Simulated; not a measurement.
## Al3Ni2: energy along a strain

Al3Ni2, P-3m1, a = 4.043 Å, c = 4.905 Å. The program: PBE, PAW, 420 eV, Γ-centred 15×15×10 mesh on 5 atoms, Gaussian smearing 0.15 eV; no spin polarisation. Cell vectors (Å): 4.043 0.000 0.000; -2.021 3.501 0.000; 0.000 0.000 4.905. The cell is strained by x per cent times the pattern (0 1 0 0 0 0) in the order xx yy zz yz xz xy (engineering shears), with fractional coordinates held. y is the free energy over the start, V0 = 13.886 Å³/atom.

| x (%) | y (meV/atom) |
| --- | --- |
| -4.00 | ? |
| -2.00 | 4.58 |
| 0.00 | 0.00 |
| 1.00 | 1.03 |
| 3.00 | 8.91 |
| 4.00 | 15.46 |

**Question.** Fit y = c2 x² + c3 x³ to the other rows, get the stiffness along the pattern, and predict the missing energy.

**Answer.** Least squares on the rows shown. y = 1.0821 x² − 0.029262 x³. The clamped-ion stiffness p·C·p = 2 × 10.82 eV × 160.2 / 13.886 Å³ = 250 GPa, which is C22 in these axes. At x = -4.00 the fit asked for gives 19.19 meV/atom. The run gave 19.27 meV/atom, so the fit is 0.08 meV/atom too low, a small miss on the scale of the series. The form still works here, 33 % of the fitted range beyond its end.

Run times: 6 of the runs behind this (PBE single point; inputs of 5 atoms) needed 24 to 68 s of wall time each (median 60 s), on one thread (processor not recorded). The program was a development build.
